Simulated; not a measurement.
## Sb: the effect of functional

Crystal: Sb.

```xyz
1
Lattice="0.0000 2.4177 2.4177 2.4177 0.0000 2.4177 2.4177 2.4177 0.0000" Properties=species:S:1:pos:R:3 pbc="T T T"
Sb    0.0000    0.0000    0.0000
```

This isn't the form of Sb at room conditions, which is rhombohedral.

The cell isn't the ideal one: volume scaled by 1.06.

Alike in all runs:

- Program: an electronic-structure code
- Task: single point
- Potentials or basis: all-electron LAPW, scalar-relativistic
- Cutoff: 148 eV (chosen from the basis error)
- Basis error allowed: 0.001 eV/atom
- k mesh: 10 × 10 × 10
- Occupations: fermi-dirac, width 0.05 eV
- Spin: no spin polarisation

Task: One run gave: pressure -5.4 GPa. Which functional did it use?
A. LDA
B. r2SCAN
C. PBEsol

Result: A.

```tsv
functional	pressure (GPa)
LDA	-5.4
PBEsol	-4.3
r2SCAN	-2.2
```

Runs at the PBE level aren't shown here.

Wall-clock times: LDA single point, 3 s; PBEsol single point, 3.1 s; r2SCAN single point, 5 s. They ran on one thread of Arm Neoverse V1. The times give a sense of scale, and aren't a controlled comparison. The hosts were shared, so the times are rough. The program was a development build.
